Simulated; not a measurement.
Runs of the program on SbAs. The structure is trigonal, space group R3m (No. 160). The conventional cell has a = 4.065 Å, b = 4.065 Å, c = 11.150 Å, α = 90.00°, β = 90.00°, γ = 120.00°. Sb (site symmetry 3m) has 3 As at 2.73 Å as nearest neighbours. Around As (site symmetry 3m) lie 3 Sb at 2.73 Å. The cell is a database's computed one.

```tsv
task	level	spin	cell	k mesh	points for each segment of the path	mesh quality	gap on the mesh (eV)	pressure (GPa)	relaxed volume (Å³/atom)	largest force (eV/Å)
relaxation of cell and atoms	BLYP+D3(BJ)	off	relaxed	8 × 8 × 8	-	not flagged	none	0.0	25.62	-
band structure	HSE06	off	as given	4 × 4 × 4	4	coarse	-	-1.3	-	(b)
relaxation of cell and atoms	BLYP+D4	off	relaxed	8 × 8 × 8	-	not flagged	none	0.0	26.15	-
single point	HSE06	SOC, no magnetisation	as given	4 × 4 × 4	-	coarse	0.35	-1.3	-	(a)
```

Alike in all rows: potentials or basis built-in PAW; cutoff (eV) 420; smearing fermi-dirac 0.05 eV.

Task: Estimate the missing entries.

Result: (a) 0.33; (b) 0.36.

Caveats: some runs use coarse meshes; the PAW data sets come from PBE, with cores solved anew for the run's functional, which leaves a small shift of forces and pressure; the plane-wave basis is chosen anew once the cell has moved, so the energies of steps on either side of that aren't comparable (some runs); pairwise dispersion overbinds metals, which lowers pressure and volume (some runs); the thresholds are loose for stress (some runs); spin-orbit coupling is left out, which moves the levels of the heavy elements (some runs).

A k mesh can miss the band edges, and rows without SOC leave out spin-orbit coupling on As, Sb.

A gap of «none» marks a metal or a gap under the smearing width.

Runs at the PBE level aren't shown here.

Wall-clock times with 2 atoms in the input: BLYP+D4 cell relaxation, 30 s; BLYP+D3(BJ) cell relaxation, 36 s; HSE06 single point with spin-orbit coupling, 4.6 min; HSE06 band structure, 5 min. They ran on 2 threads of Intel Xeon at 2.5 GHz (Skylake/Cascade Lake). Launch command: `dft run input.yaml --threads 2 --pin off --max-ram 5632MiB --backend cpu --events-out ev --progress --plain --runs-dir out`. This isn't a like-for-like benchmark. The hosts were shared with other jobs. The program was a development build.
